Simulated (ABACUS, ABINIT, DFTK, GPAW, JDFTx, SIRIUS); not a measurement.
# CsAu: programs and potentials compared

```
Au Cs
1.0
     4.25800    0.00000    0.00000
     0.00000    4.25800    0.00000
     0.00000    0.00000    4.25800
Au Cs
1 1
Cartesian
  -0.0401 -0.0212 0.0146
  2.1362 2.1537 2.0852
```

Atoms were shifted at random by some hundredths of an Å from the given cell, which wasn't relaxed again for these runs.

Alike in all runs: task single point; functional PBEsol; k mesh 6 × 6 × 6; occupations fermi-dirac, width 0.05 eV; no spin polarisation; no spin-orbit coupling. Pressure is positive in compression and, in plane waves, holds the error of the finite cutoff.

| program and potentials | plane-wave cutoff (eV) | notes | band gap (eV) | pressure (GPa) | largest force (eV/Å) | energy over the undisturbed cell (meV/atom) |
| --- | --- | --- | --- | --- | --- | --- |
| DFTK, PseudoDojo SR PBEsol 0.4.1 standard (PBEsol) | 1034 | 14 valence electrons an atom on average | 0.92 | -0.87 | 0.064 | 1.41 |
| JDFTx, PseudoDojo-SR-PBEsol-0.4.1-standard with smoothed tails | 1034 | 14 valence electrons an atom on average | 0.92 | -0.87 | 0.064 | 1.41 |
| GPAW, PAW data sets generated for this functional | 600 | 10 valence electrons an atom on average; this data set often lies off other programs | 0.85 | -0.71 | 0.069 | 1.51 |
| SIRIUS, PseudoDojo 0.4.1 PBEsol standard (scalar relativistic) | 1054 | 14 valence electrons an atom on average | ? | ? | ? | - |
| ABACUS, PseudoDojo NC SR 0.4.1 PBEsol standard, plane waves | 1034 | 14 valence electrons an atom on average | 0.92 | -0.87 | 0.059 | 1.41 |
| ABINIT, PseudoDojo NC SR PBEsol v0.4.1 standard | 1034 | 14 valence electrons an atom on average | 0.92 | -0.87 | 0.064 | 1.41 |

Problem. Estimate from the other rows what the run with SIRIUS, PseudoDojo 0.4.1 PBEsol standard (scalar relativistic) gave.

Solution. Band gap 0.92 eV; pressure -0.86 GPa; largest force 0.064 eV/Å. The other rows, which needn't bracket it: band gap 0.85 to 0.92; pressure -0.87 to -0.71; largest force 0.059 to 0.069; energy over the undisturbed cell 1.41 to 1.51.

Wall time of the runs with 2 atoms in the input: PBEsol single point in GPAW, 2.6 min on one thread. The hosts were shared with other jobs.
